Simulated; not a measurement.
**Ti2O under changes of volume**

One of the cells (11.596 Å³/atom); the others are scaled copies at fixed shape and fractional positions:

```
CELL_PARAMETERS angstrom
2.91940 0.00000 0.00000
-1.45970 2.52827 0.00000
0.00000 0.00000 4.71300
ATOMIC_POSITIONS crystal
Ti 0.33333 0.66667 0.72126
Ti 0.66667 0.33333 0.27874
O 0.00000 0.00000 0.00000
```

```yaml
Program: an electronic-structure code
Functional: r2SCAN
Potentials_or_basis: all-electron LAPW, scalar-relativistic
Cutoff: 319 eV (chosen from the basis error)
Basis_error_allowed: 0.002 eV/atom
k_mesh: 10 × 10 × 6
Occupations: fermi-dirac, width 0.05 eV
Spin: no spin polarisation
```

```csv
volume (Å³/atom),energy over the lowest point (meV/atom),pressure (GPa),largest force (eV/Å)
10.900,85.48,25.3,1.069
11.132,53.33,19.3,1.068
11.364,29.45,13.8,1.061
11.596,13.08,8.9,1.052
11.828,3.48,4.5,1.039
12.059,0.00,0.4,1.024
12.291,?,?,?
```

What does the run at 12.291 Å³/atom give?

Energy over the lowest point 2.07 meV/atom; pressure -3.2 GPa; largest force 1.007 eV/Å.

Worked out: A Birch-Murnaghan fit of order 3 (a polynomial in V^(-2/3)) to the other rows has its minimum at 12.09 Å³/atom, just outside them, with B0 = V·E''(V) = 197 GPa and B' = 4.2 at fixed shape and positions, which overstates the stiffness. It gives 2.05 meV/atom at 12.291 Å³/atom, against the run's 2.07, and -dE/dV = -3.2 GPa, against -3.2.

Energies are extrapolated to zero smearing.

Caveats: forces of over 1 eV/Å show positions far from the minimum, so gaps and moduli don't describe the material at rest.

Time and hardware: 7 timed runs behind this (r2SCAN single point; inputs of 3 atoms) needed 13 to 14 s of wall time each (median 14 s), on 2 threads of Arm Neoverse V1. Launch command: `dft run input.yaml --threads 2 --pin off --max-ram 8192MiB --backend cpu --events-out ev --progress --plain --runs-dir out`. The hosts were shared with other jobs. The program was a development build.
